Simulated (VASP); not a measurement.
Here is a VASP 6.6.1 calculation.

INCAR

```
SYSTEM = GeSe
PREC = Accurate
ENCUT = 520
EDIFF = 1E-6
ISMEAR = 0
SIGMA = 0.1
LREAL = .FALSE.
LASPH = .TRUE.
NELM = 60
ALGO = Fast
ISIF = 2
LWAVE = .FALSE.
LCHARG = .FALSE.
GGA = PE
NBANDS = 17
```

KPOINTS

```
regular mesh
0
G
  8 8 8
  0 0 0
```

The input POSCAR:

```
GeSe
3.9718
    0.000000000000      0.707098457928      0.707098457928
    0.707098457928      0.000000000000      0.707098457928
    0.707098457928      0.707098457928      0.000000000000
Se Ge
1 1
Direct
    0.5000000000      0.5000000000      0.5000000000
    0.0000000000      0.0000000000      0.0000000000
```

Potentials or basis: VASP PAW PBE potentials, release 64 (Se, Ge_d).

Command:

```console
$ cat potpaw_PBE.64/Se/POTCAR potpaw_PBE.64/Ge_d/POTCAR > POTCAR
$ mpirun -np 1 vasp_std > vasp.out
```

Predict the band gap on the k mesh.

0.14 eV, direct.

Estimate the pressure.

1.4 GPa.

A k mesh can miss the band edges.

Cost: the PBE single point behind this (2 atoms in its input) took 20 s on one MPI rank of Intel Xeon Platinum 8488C (Sapphire Rapids). The host was shared, so the time is rough.
